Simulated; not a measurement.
**How much do the gradients of Li2H6PtO6 depend on the method?**

Cell: a Materials Project structure (computed, not necessarily an observed phase), atoms as given.

Space group P-3 (No. 147); a = 5.5047, c = 4.8248 Å, γ = 120.00°.

| site | Wyckoff | site symmetry | x | y | z |
| --- | --- | --- | --- | --- | --- |
| Li | 2d | 3.. | 0.3333 | 0.6667 | 0.9440 |
| H | 6g | 1 | 0.6538 | 0.7757 | 0.3852 |
| Pt | 1a | -3.. | 0.0000 | 0.0000 | 0.0000 |
| O | 6g | 1 | 0.6879 | 0.6872 | 0.2258 |

One atom of each set is listed.

First run. Level of theory: DFT, PBE, plane waves and PAW, scalar-relativistic, 420 eV cutoff, Γ-centred 5×5×5 k-points, Fermi–Dirac smearing 0.02 eV.

```tsv
site	V_zz (10²¹ V/m²)	η
Li	0.047	0.00
H	3.91	0.08
Pt	1.27	0.00
O	-13.32	0.72
```

Second run. The same atoms and settings, except that the functional is r2SCAN and the cutoff is 500 eV.

Task: What does the second run give?

Result: 

```csv
site,V_zz,η,change of V_zz
Li,0.051,0.00,0.00
H,3.83,0.08,-0.08
Pt,1.95,0.00,+0.68
O,-13.70,0.72,-0.38
```

The largest change of V_zz is on Pt, from 1.27 to 1.95. In per cent, |V_zz| changes by -2 on H, +54 on Pt, +3 on O (all sites that start above 0.5).

Spin–orbit coupling is left out, which by the program's warning shifts gradients at and beside heavy atoms such as Pt by some per cent, and by up to a factor of two.
For the second run: At this cell the r2SCAN pressure is -5 GPa, so with r2SCAN the cell would shrink if it were relaxed. The entry's cell may itself be off. The largest force is 0.5 eV/Å, so the atoms aren't at the calculated equilibrium and relaxing them would move these values. With these PAW files V_zz is typically within 2 to 3 % of all-electron values, but misses above 10 % occur on Li, Pt.

Of two timed runs behind this (inputs of 15 atoms), the shorter took 17 s of wall time and the longer 34 s, on one thread of AMD EPYC 7R43 (Zen 3). Launch command: `dft run input.yaml --threads 1 --pin off --max-ram 2560MiB --backend cpu --events-out ev --progress --plain --runs-dir out`. The hosts were shared, so the times are rough. The program was a development build.
